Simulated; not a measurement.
Crystal: YNiC2.

```
Y Ni C
1.0
     3.61052    0.00000    0.00000
     0.00000    2.24280    2.99123
     0.00000   -2.24280    2.99123
Y Ni C
1 1 2
Direct
  0.00000 0.00314 0.00314
  0.50000 0.61343 0.61343
  0.50000 0.15059 0.45584
  0.50000 0.45584 0.15059
```

The cell is a database's computed one.

Base run:

- Program: an electronic-structure code
- Functional: r2SCAN
- Potentials or basis: built-in PAW
- Cutoff: 500 eV (not typed: the program's choice for these potentials)
- k mesh: 7 × 8 × 8
- Occupations: fermi-dirac, width 0.05 eV
- Spin: collinear spin, ferromagnetic start
- Starting moments: [0.0, 1.0, 0.0, 0.0] μB

Its results: band gap on the k mesh none (metal or under the smearing width); pressure -0.2 GPa; net moment 0.00 μB per cell; largest force 0.107 eV/Å.

Problem. After a change of settings the same cell gave: band gap on the k mesh none (metal or under the smearing width); pressure 8.2 GPa; net moment 0.00 μB per cell; largest force 0.277 eV/Å. Which change was it?
A. functional from r2SCAN to revPBE; cutoff from 500 eV (not typed: the program's choice for these potentials) to 420 eV (not typed: the program's choice for these potentials)
B. functional from r2SCAN to PBE; cutoff from 500 eV (not typed: the program's choice for these potentials) to 420 eV (not typed: the program's choice for these potentials); occupations from fermi-dirac, width 0.05 eV to gaussian, width 0.012 eV
C. functional from r2SCAN to BLYP; cutoff from 500 eV (not typed: the program's choice for these potentials) to 420 eV (not typed: the program's choice for these potentials)

Solution. C.

Caveats: the PAW data sets come from PBE, with cores solved anew for the run's functional, which leaves a small shift of forces and pressure; the starting moments weren't kept; the magnetic or orbital state may not be the lowest (some runs).

Wall time of the runs with 4 atoms in the input: revPBE band structure, 25 s on 2 threads; BLYP band structure, 29 s on 2 threads; PBE single point, 29 s on one thread; r2SCAN band structure, 2.4 min on one thread. They ran on various Intel Xeon processors. Launch command of the longest: `dft run input.yaml --threads 1 --pin off --max-ram 3584MiB --backend cpu --events-out ev --progress --plain --runs-dir out`. The times give a sense of scale, and aren't a controlled comparison. The hosts were shared, and the program was a development build.
